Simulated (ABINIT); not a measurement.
Crystal: CuO (Tenorite).

```
Cu O
1.0
     2.34185   -1.71130    0.00000
     2.34185    1.71130    0.00000
    -0.85003    0.00000    5.05787
Cu O
2 2
Direct
  0.50000 0.00000 0.50000
  0.00000 0.50000 0.00000
  0.41840 0.58160 0.75000
  0.58160 0.41840 0.25000
```

Base run:

```yaml
Program: ABINIT 10.8.3 (patched build)
Functional: LDA
Potentials_or_basis: PseudoDojo NC SR LDA v0.4.1 standard
Cutoff: 1252 eV
k_mesh: 8 × 8 × 4
Occupations: fermi-dirac, width 0.05 eV
Spin: no spin polarisation
```

Its results: band gap on the k mesh none (metal or under the smearing width); pressure -9.7 GPa; largest force 0.494 eV/Å.

Q: The run is repeated on the same cell with these changes: functional from LDA to PBEsol; potentials or basis from PseudoDojo NC SR LDA v0.4.1 standard to PseudoDojo NC SR PBEsol v0.4.1 standard; cutoff from 1252 eV to 1143 eV. What comes out?

A: Band gap on the k mesh none (metal or under the smearing width); pressure -4.0 GPa; largest force 0.388 eV/Å.

Caveats: the run has no spin polarisation; semilocal functionals often make such compounds metallic where correlation or magnetic order opens a gap, which also shifts bond lengths.

Wall times with 4 atoms in the input: PBEsol single point, 75 s on 4 MPI ranks of Intel Xeon Platinum 8488C (Sapphire Rapids); LDA single point, 5.7 min on one thread of Arm Neoverse V2. Launch command of the longer: `abinit run.abi > log 2>&1`. Each time covers all that its run computed. The hosts were shared, so the times are rough.
